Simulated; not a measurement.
PbS (Galena) under changes of volume

One of the cells (26.086 Å³/atom); the others are scaled copies at fixed shape and fractional positions:

```
Pb S
1.0
     0.00000    2.96575    2.96575
     2.96575    0.00000    2.96575
     2.96575    2.96575    0.00000
Pb S
1 1
Direct
  0.00000 0.00000 0.00000
  0.50000 0.50000 0.50000
```

| Quantity | Value |
| --- | --- |
| Program | unnamed code |
| Functional | r2SCAN |
| Potentials or basis | all-electron LAPW, scalar-relativistic |
| Cutoff | 178 eV (chosen from the basis error) |
| Basis error allowed | 0.001 eV/atom |
| k mesh | 8 × 8 × 8 |
| Occupations | fermi-dirac, width 0.05 eV |
| Spin | no spin polarisation |

| volume (Å³/atom) | energy over the lowest point (meV/atom) | pressure (GPa) | gap on the mesh (eV) |
| --- | --- | --- | --- |
| 24.521 | 35.85 | 5.8 | 0.35 |
| 25.042 | 19.74 | 4.1 | 0.44 |
| 25.564 | ? | ? | ? |
| 26.086 | 2.29 | 1.3 | 0.61 |
| 26.607 | 0.00 | 0.1 | 0.69 |
| 27.129 | 1.43 | -1.0 | 0.76 |
| 27.651 | 6.23 | -2.0 | 0.82 |

**Question.** What does the run at 25.564 Å³/atom give?

**Answer.** Energy over the lowest point 8.71 meV/atom; pressure 2.7 GPa; gap on the mesh 0.53 eV.

Worked out: A Birch-Murnaghan fit of order 3 (a polynomial in V^(-2/3)) to the other rows has its minimum at 26.66 Å³/atom with B0 = V·E''(V) = 58 GPa and B' = 4.3. It gives 8.71 meV/atom at 25.564 Å³/atom, against the run's 8.71, and -dE/dV = 2.7 GPa, against 2.7. A parabola through the other rows of the gap, of slope 4.15 eV per unit of ln V (its deformation potential) there, gives 0.53 eV, against the run's 0.53.

Energies are extrapolated to zero smearing.

Caveats: spin-orbit coupling is left out, which as a rule narrows the gap of such compounds by several tenths of an eV.

A mesh can miss the band edges.

Timing: 7 timed runs behind this (r2SCAN single point; inputs of 2 atoms) needed 8.2 to 10 s of wall time each (median 9.2 s), on one thread of Intel Xeon Platinum 8488C (Sapphire Rapids). Launch command: `dft run input.yaml --threads 1 --pin off --max-ram 3072MiB --backend cpu --events-out ev --progress --plain --runs-dir out`. The hosts were shared, and the program was a development build.
